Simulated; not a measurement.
## In2Au: relaxation of cell and atoms with LDA

The system is In2Au.

```
Au In
1.0
     0.00000    3.25100    3.25100
     3.25100    0.00000    3.25100
     3.25100    3.25100    0.00000
Au In
1 2
Direct
  0.00000 0.00000 0.00000
  0.75000 0.75000 0.75000
  0.25000 0.25000 0.25000
```

| Item | Value |
| --- | --- |
| Program | unnamed code |
| Task | relaxation of cell and atoms |
| Functional | LDA |
| Potentials or basis | built-in PAW |
| Cutoff | 420 eV (not typed: the program's choice for these potentials) |
| k mesh | 7 × 7 × 7 |
| Occupations | fermi-dirac, width 0.05 eV |
| Spin | no spin polarisation |

The relaxed volume is 22.64 Å³/atom. The relaxed cell is a = 4.580 Å, b = 4.580 Å, c = 4.580 Å, α = 60.00°, β = 60.00°, γ = 60.00°, the space group after relaxing (to 0.05 Å) is Fm-3m (No. 225) and the energy gained by relaxing is 0.7 meV/atom. The ionic steps are 4, the pressure after relaxing is 0.0 GPa and the band gap on the k mesh is none (metal or under the smearing width).

Step by step:
```tsv
step	energy change (eV)	largest force (eV/Å)	volume (Å³)
1	0.0000	0.0000	68.72
2	-0.0015	0.0000	67.45
3	-0.0021	0.0000	67.93
4	-0.0020	0.0000	67.93
```

Final structure:
```yaml
crystal:
  lattice:
    - [0.00000, 3.23843, 3.23843]
    - [3.23843, 0.00000, 3.23843]
    - [3.23843, 3.23843, 0.00000]
  atoms:
    - { symbol: Au, position: [0.00000, 0.00000, 0.00000] }
    - { symbol: In, position: [0.75000, 0.75000, 0.75000] }
    - { symbol: In, position: [0.25000, 0.25000, 0.25000] }
```

Levels at points of the mesh, in eV from the Fermi level:
```csv
k point,band 19,band 20,band 21,band 22,band 23,band 24,band 25,band 26
"(0.00, 0.00, 0.00)",-4.82,-4.82,0.17,3.10,3.10,3.10,3.76,3.76
```

It took 5.2 s on 2 threads of Arm Neoverse V1, on a shared host, peak memory 0.36 GiB.

Caveat: the plane-wave basis is chosen anew once the cell has moved, so the energies of steps on either side of that aren't comparable; the PAW data sets come from PBE, with cores solved anew for the run's functional, which leaves a small shift of forces and pressure. LDA usually gives volumes a few per cent too small.
